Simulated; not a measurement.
# NbW (Cmmm): notebook

One crystal, NbW, is run at these levels: LDA; tasks: single point, equation of state.

Program: an electronic-structure code. These are calculated values, not measurements. Logs are shortened: lines on timing, memory, paths and dates and some standing lists are left out, and cuts for length are marked.

### Step 1. Starting point

Symmetry: Cmmm, No. 65, orthorhombic system. The conventional cell has a = 3.235 Å, b = 4.547 Å, c = 4.598 Å, α = 90.00°, β = 90.00°, γ = 90.00°. W (site symmetry mmm) has 4 W at 2.79 Å and 4 Nb at 2.81 Å as nearest neighbours. Nb (site symmetry mmm) is surrounded by 4 Nb at 2.79 Å and 4 W at 2.81 Å.

The cell comes from a database or a generator and needn't be the stable form of this composition.

### Step 2. Single point, LDA, 15.90 Å³/atom (volume scaled by 0.94)

Input file input.yaml:

```yaml
crystal:
  lattice:
    - [1.5844112251, -2.2272132877, 0.0]
    - [1.5844112251, 2.2272132877, 0.0]
    - [0.0, 0.0, 4.5046214937]
  atoms:
    - { symbol: W, position: [0.5, 0.5, 0.5] }
    - { symbol: Nb, position: [0.0, 0.0, 0.0] }
kpoints:
  mp_grid: { grid: [10, 10, 6] }
scf:
  occupations: { method: fermi_dirac, width: 0.05 }
hamiltonian:
  xc: lda
  pseudopotentials: { kind: all_electron, lapw: { basis_error: 0.001 } }
output:
  forces: true
  stress: true
  eigenvalues: true
```

Potentials or basis: all-electron LAPW, scalar-relativistic.

Launch:

```sh
$ dft run input.yaml --threads 1 --pin off --max-ram 3072MiB --backend cpu --events-out ev --progress --plain --runs-dir out
```

What it wrote:

```text
Warning: RAYON_NUM_THREADS=1 ignored (pool sized by the plan → 1); use --threads N
LAPW: plane waves up to 8.696 Å⁻¹, error target 1.0e-3 eV per atom; small_component_spin mean_spin; Nb in spheres of 1.367 Å, 29 of its electrons in bands, Dirac shells []; W in spheres of 1.367 Å, 44 of its electrons in bands, Dirac shells [] (how accurate: hamiltonian.pseudopotentials.lapw.basis_error, Limitations)
Engine: dft, x86_64-unknown-linux-gnu
Pseudopotentials: kind: all_electron
Pseudopotential: W, LAPW, valence charge 44, lapw/all_electron/scalar/gaussian/W, Koelling and Harmon's equation, gaussian nucleus
Pseudopotential: Nb, LAPW, valence charge 29, lapw/all_electron/scalar/gaussian/Nb, Koelling and Harmon's equation, gaussian nucleus
Functional definition: SPW92
  exchange = slater_x
  correlation = pw_c
Crystal: 2 atoms, lattice volume = 31.792 Å³
Basis set: ecut = 288.13020599525794 eV, 355 PW (Γ), exchange–correlation at level 2
Bands: 44, of which v1, the nominal top of the filled ones, is band 37 counted from 1 (36 counted from 0)
Symmetry: 8 space group operations
Space group: Cmmm (ITA 65), of the structure as read, at distance tolerance 3.2e-5 Å
k-points: 124 of 600
Non-local potential: W, projectors of the file, none
Non-local potential: Nb, projectors of the file, none
Initial density: superposition of atomic densities (chi_scale 0.1, normalization cell, long waves kept (reshape's long-wave potential 0.00 eV rms))
Initial wavefunctions: plane waves of lowest kinetic energy (no species holds an atomic orbital)
Functional: x = slater, c = lda
iter 1 solved again at ethr=2.15e-3 eV; its pass at ethr=1.00e-1 eV (dr2=1.57e0 eV) is discarded
SCF iter   1: F=—  HF=-542784.519376 eV  |F-HF|=—  |Δ(HF+E_count)|=         —  Δρ=5.08e-2  dr2=1.57e0  ethr=2.15e-3  ⟨swp⟩=2.0  Hψ=32707  notcnv=0
preconditioner: auto → Kerker (q_TF=auto, 3.134 Å⁻¹)  [metal: Δε(μ)=0.021 eV  Ē_g=27.128 eV  σ=0.050 eV  W_gap=0.10  n_scr=18 (ndim 8)  ℏωp=40.1 eV  f_vac=0.000  D(μ)=1.78/eV (n_scr^D=22)]
iter 2 solved again at ethr=1.37e-4 eV; its pass at ethr=2.15e-3 eV (dr2=1.00e-1 eV) is discarded
SCF iter   2: F=—  HF=-542783.761653 eV  |F-HF|=—  |Δ(HF+E_count)|=   7.58e-1  Δρ=1.96e-2  dr2=1.00e-1  ethr=1.37e-4  ⟨swp⟩=2.0  Hψ=27591  notcnv=0
SCF iter   3: F=—  HF=-542783.716896 eV  |F-HF|=—  |Δ(HF+E_count)|=   4.48e-2  Δρ=1.50e-2  dr2=1.05e-1  ethr=1.37e-4  ⟨swp⟩=2.0  Hψ=16696  notcnv=0
SCF iter   4: F=—  HF=-542783.705368 eV  |F-HF|=—  |Δ(HF+E_count)|=         —  Δρ=8.83e-3  dr2=2.60e-2  ethr=1.37e-4  ⟨swp⟩=2.0  Hψ=14231  notcnv=0
the basis was enlarged: its passes take 310.5 KiB over the memory plan, 1 of 1 planned eigensolver slots
SCF iter   5: F=—  HF=-542783.700118 eV  |F-HF|=—  |Δ(HF+E_count)|=   5.25e-3  Δρ=4.45e-3  dr2=9.78e-3  ethr=3.56e-5  ⟨swp⟩=2.0  Hψ=16170  notcnv=0
SCF iter   6: F=—  HF=-542783.698707 eV  |F-HF|=—  |Δ(HF+E_count)|=   1.41e-3  Δρ=1.58e-3  dr2=1.01e-3  ethr=1.34e-5  ⟨swp⟩=2.0  Hψ=15774  notcnv=0
SCF iter   7: F=—  HF=-542783.698723 eV  |F-HF|=—  |Δ(HF+E_count)|=   1.63e-5  Δρ=5.86e-4  dr2=1.71e-4  ethr=1.39e-6  ⟨swp⟩=2.0  Hψ=16206  notcnv=0
SCF iter   8: F=—  HF=-542783.698700 eV  |F-HF|=—  |Δ(HF+E_count)|=   2.31e-5  Δρ=1.80e-4  dr2=6.31e-6  ethr=2.34e-7  ⟨swp⟩=2.0  Hψ=16206  notcnv=0
SCF iter   9: F=—  HF=-542783.698701 eV  |F-HF|=—  |Δ(HF+E_count)|=   6.70e-7  Δρ=2.30e-5  dr2=2.40e-7  ethr=8.65e-9  ⟨swp⟩=2.0  Hψ=16206  notcnv=0
SCF iter  10: F=-542783.698701 eV  HF=-542783.698701 eV  |F-HF|=1.18e-8  |Δ(HF+E_count)|=   2.47e-8  Δρ=6.83e-6  dr2=1.85e-8  ethr=3.29e-10  ⟨swp⟩=2.0  Hψ=16206  notcnv=0
SCF 1 converged in 10 iterations: F = -542783.698701 eV  dr2 = 1.85e-8
SCF converged after 10 iterations
Free energy (F): -542783.698701 eV
Harris-Foulkes:  -542783.698701 eV  (|F-HF|=1.18e-8)
Internal energy: -542783.686283 eV  (E = F + TS)
E sigma→0 (E₀):  -542783.692492 eV
Entropy (-TS):   -0.012418 eV (-6.209 meV/atom)
Fermi energy:    25.391461 eV
--- Per-component energies (eV) ---
  E_band       = -8003.837012
  E_kinetic    = 598865.741163
  E_xc         = -11707.514982
  E_electrostatic = -1129941.912464  (all electrons and nuclei)
  E_smearing   = -0.012418  (= −TS)
  E_closure    = 0.000000  (closes the sum)
  E_atoms      = -542759.690520  (free atoms, spherical and without spin; not in F)
  Σ components = -542783.698701   (vs F -542783.698701, Δ=0.00e0)
  Basis errors (estimates in eV, not in F): energy 1.8e-4 per atom: plane waves 1.4e-4 (7.3e-5 summed), levels above the bands 5.8e-87, relativity 1.1e-8, radial functions 4.4e-5, core shells 4.8e-7; eigenvalues (radial functions only) 2.0e-6; not estimated: angular momenta, meshes, grids; target (lapw.basis_error) 1.0e-3; muffin-tin radii Nb 1.367 Å, W 1.367 Å
--- Forces (eV/Å), atoms counted from 1 ---
  atom   1  W      0.00000000     0.00000000     0.00000000
  atom   2  Nb     0.00000000     0.00000000     0.00000000
  max |Σ_I F_I| component: 9.86e-31 eV/Å
--- Stress (GPa, compression-positive) ---
        3.432934       0.000000       0.000000
        0.000000       4.346603       0.000000
        0.000000       0.000000       3.381328
  P = ⅓ Tr σ = 3.7203 GPa (37.203 kbar)
--- Band table (eV; the first three rows and the last of 124) ---
  k-point 0: bands = ["-390.9475", "-390.9444", "-390.9439", "-316.1856", "-316.1841", "-316.1824", "-206.5672", "-206.5611", "-206.5322", "-206.5307", "-206.5304", "-166.4484", "-166.4443", "-166.4249", "-166.4248", "-166.4246", "-47.9142", "-28.6262", "-12.3045", "-11.8048", "-11.5672", "-4.7596", "-4.1184", "-3.8312", "-2.1631", "-2.1557", "-2.1499", "-2.1481", "-2.1453", "-2.1385", "-2.0899", "17.5581", "20.6291", "22.7553", "25.1772", "25.2083", "25.2756", "27.5215", "28.3252", "28.4610", "28.9863", "29.7107", "32.4367", "37.5279"]
  k-point 1: bands = ["-390.9475", "-390.9444", "-390.9439", "-316.1856", "-316.1841", "-316.1824", "-206.5672", "-206.5611", "-206.5322", "-206.5307", "-206.5304", "-166.4484", "-166.4443", "-166.4249", "-166.4248", "-166.4246", "-47.9142", "-28.6273", "-12.2883", "-11.8038", "-11.5671", "-4.7945", "-4.1211", "-3.8310", "-2.1632", "-2.1559", "-2.1505", "-2.1481", "-2.1456", "-2.1385", "-2.0906", "17.8571", "20.7448", "22.8665", "24.9918", "25.1412", "25.5906", "26.6499", "28.1622", "28.4543", "28.9299", "29.5829", "31.5975", "38.0113"]
  k-point 2: bands = ["-390.9475", "-390.9444", "-390.9439", "-316.1856", "-316.1841", "-316.1824", "-206.5672", "-206.5611", "-206.5322", "-206.5307", "-206.5304", "-166.4484", "-166.4443", "-166.4249", "-166.4248", "-166.4246", "-47.9141", "-28.6294", "-12.2554", "-11.8018", "-11.5670", "-4.8644", "-4.1267", "-3.8306", "-2.1635", "-2.1565", "-2.1518", "-2.1481", "-2.1462", "-2.1385", "-2.0920", "18.5903", "20.9724", "23.1641", "24.5518", "24.8204", "25.3152", "26.5023", "27.8042", "28.4507", "28.6714", "29.3361", "29.8447", "39.2413"]
  k-point 123: bands = ["-390.9475", "-390.9444", "-390.9439", "-316.1856", "-316.1841", "-316.1824", "-206.5672", "-206.5611", "-206.5322", "-206.5306", "-206.5304", "-166.4484", "-166.4443", "-166.4249", "-166.4248", "-166.4246", "-47.7912", "-28.2730", "-12.6985", "-12.2751", "-12.0378", "-5.5326", "-4.8305", "-4.5371", "-2.1673", "-2.1669", "-2.1632", "-2.1353", "-2.1298", "-2.1226", "-2.1222", "21.2760", "21.8948", "22.6703", "22.9217", "25.4468", "26.0405", "26.1847", "27.2365", "31.7619", "32.4016", "33.4441", "34.6319", "36.3395"]
```

Wall time 1.8 min (1 thread of Intel Xeon at 2.50GHz (Skylake/Cascade Lake), shared host); peak memory 0.64 GiB.

What came out:

```
Free energy            : -542783.6987 eV
Pressure               : 3.7 GPa
Band gap on the k mesh : none (metal or under the smearing width)
```

### Step 3. Single point, LDA, 16.23 Å³/atom (volume scaled by 0.96)

input.yaml, as its differences from that of step 2:

```diff
@@ -2,5 +2,5 @@
   lattice:
-    - [1.5844112251, -2.2272132877, 0.0]
-    - [1.5844112251, 2.2272132877, 0.0]
-    - [0.0, 0.0, 4.5046214937]
+    - [1.5955694183, -2.2428984051, 0.0]
+    - [1.5955694183, 2.2428984051, 0.0]
+    - [0.0, 0.0, 4.5363452254]
   atoms:
```

Potentials or basis: all-electron LAPW, scalar-relativistic.

Launch:

```sh
$ dft run input.yaml --threads 1 --pin off --max-ram 3072MiB --backend cpu --events-out ev --progress --plain --runs-dir out
```

It took 1.8 min on 1 thread of Intel Xeon at 2.50GHz (Skylake/Cascade Lake), shared host; peak memory 0.65 GiB.

It converged, with:

- Free energy: -542783.7024 eV
- Pressure: -1.9 GPa
- Band gap on the k mesh: none (metal or under the smearing width)

### Step 4. Single point, LDA, 16.57 Å³/atom (volume scaled by 0.98)

input.yaml, as its differences from that of step 3:

```diff
@@ -2,5 +2,5 @@
   lattice:
-    - [1.5955694183, -2.2428984051, 0.0]
-    - [1.5955694183, 2.2428984051, 0.0]
-    - [0.0, 0.0, 4.5363452254]
+    - [1.606573693, -2.2583671588, 0.0]
+    - [1.606573693, 2.2583671588, 0.0]
+    - [0.0, 0.0, 4.5676313536]
   atoms:
```

Launch:

```sh
$ dft run input.yaml --threads 1 --pin off --max-ram 3072MiB --backend cpu --events-out ev --progress --plain --runs-dir out
```

Wall time 1.8 min (1 thread of Intel Xeon at 2.50GHz (Skylake/Cascade Lake), shared host); peak memory 0.65 GiB.

Results (log left out):

```
Free energy            : -542783.6838 eV
Pressure               : -6.9 GPa
Band gap on the k mesh : none (metal or under the smearing width)
```

### Step 5. Single point, LDA, 16.91 Å³/atom

input.yaml, as its differences from that of step 4:

```diff
@@ -2,5 +2,5 @@
   lattice:
-    - [1.606573693, -2.2583671588, 0.0]
-    - [1.606573693, 2.2583671588, 0.0]
-    - [0.0, 0.0, 4.5676313536]
+    - [1.61742925, -2.2736268592, 0.0]
+    - [1.61742925, 2.2736268592, 0.0]
+    - [0.0, 0.0, 4.5984946638]
   atoms:
```

Launch:

```sh
$ dft run input.yaml --threads 1 --pin off --max-ram 3072MiB --backend cpu --events-out ev --progress --plain --runs-dir out
```

Run time: 99 s. Hardware: 1 thread of Intel Xeon at 2.50GHz (Skylake/Cascade Lake), shared host; peak memory 0.63 GiB.

It converged, with:

```yaml
Free_energy: -542783.6451 eV
Pressure: -11.4 GPa
Band_gap_on_the_k_mesh: none (metal or under the smearing width)
```

### Step 6. Single point, LDA, 17.25 Å³/atom (volume scaled by 1.02)

input.yaml, as its differences from that of step 5:

```diff
@@ -2,5 +2,5 @@
   lattice:
-    - [1.61742925, -2.2736268592, 0.0]
-    - [1.61742925, 2.2736268592, 0.0]
-    - [0.0, 0.0, 4.5984946638]
+    - [1.6281410142, -2.2886844295, 0.0]
+    - [1.6281410142, 2.2886844295, 0.0]
+    - [0.0, 0.0, 4.6289491584]
   atoms:
```

Potentials or basis: all-electron LAPW, scalar-relativistic.

Launch:

```sh
$ dft run input.yaml --threads 1 --pin off --max-ram 3072MiB --backend cpu --events-out ev --progress --plain --runs-dir out
```

Wall time 1.7 min (1 thread of Intel Xeon at 2.50GHz (Skylake/Cascade Lake), shared host); peak memory 0.63 GiB.

The run converged. Its results:

| Item | Value |
| --- | --- |
| Free energy | -542783.5884 eV |
| Pressure | -15.4 GPa |
| Band gap on the k mesh | none (metal or under the smearing width) |

### Step 7. Single point, LDA, 17.59 Å³/atom (volume scaled by 1.04)

input.yaml, as its differences from that of step 6:

```diff
@@ -2,5 +2,5 @@
   lattice:
-    - [1.6281410142, -2.2886844295, 0.0]
-    - [1.6281410142, 2.2886844295, 0.0]
-    - [0.0, 0.0, 4.6289491584]
+    - [1.6387136547, -2.3035464332, 0.0]
+    - [1.6387136547, 2.3035464332, 0.0]
+    - [0.0, 0.0, 4.659008112]
   atoms:
```

Launch:

```sh
$ dft run input.yaml --threads 1 --pin off --max-ram 3072MiB --backend cpu --events-out ev --progress --plain --runs-dir out
```

It took 1.7 min on 1 thread of Intel Xeon at 2.50GHz (Skylake/Cascade Lake), shared host; peak memory 0.63 GiB.

It converged, with:

```yaml
Free_energy: -542783.5154 eV
Pressure: -19.1 GPa
Band_gap_on_the_k_mesh: none (metal or under the smearing width)
```

### Step 8. Single point, LDA, 17.93 Å³/atom (volume scaled by 1.06)

input.yaml, as its differences from that of step 7:

```diff
@@ -2,5 +2,5 @@
   lattice:
-    - [1.6387136547, -2.3035464332, 0.0]
-    - [1.6387136547, 2.3035464332, 0.0]
-    - [0.0, 0.0, 4.659008112]
+    - [1.6491516027, -2.318219099, 0.0]
+    - [1.6491516027, 2.318219099, 0.0]
+    - [0.0, 0.0, 4.6886841231]
   atoms:
```

Launch:

```sh
$ dft run input.yaml --threads 1 --pin off --max-ram 3072MiB --backend cpu --events-out ev --progress --plain --runs-dir out
```

Run time: 1.7 min. Hardware: 1 thread of Intel Xeon at 2.50GHz (Skylake/Cascade Lake), shared host; peak memory 0.62 GiB.

Results (log left out):

```
Free energy            : -542783.4280 eV
Pressure               : -22.3 GPa
Band gap on the k mesh : none (metal or under the smearing width)
```

### Step 9. Equation of state, LDA

Potentials or basis: all-electron LAPW, scalar-relativistic.

This step only gathers the single runs of the series.

Results:

- Equilibrium volume: 16.12 Å³/atom
- Bulk modulus at fixed shape and positions: 262 GPa
- Pressure derivative of the bulk modulus: 4.1

Energy against volume, from the lowest point:
| volume (Å³/atom) | energy (meV/atom) |
| --- | --- |
| 15.896 | 1.86 |
| 16.234 | 0.00 |
| 16.572 | 9.30 |
| 16.911 | 28.65 |
| 17.249 | 57.02 |
| 17.587 | 93.49 |
| 17.925 | 137.23 |

Caveat: the cell was scaled at fixed shape and fractional positions, which overstates the stiffness of a crystal with free parameters, most of all of layers and chains. Spin-orbit coupling is left out, which matters for the levels of W.
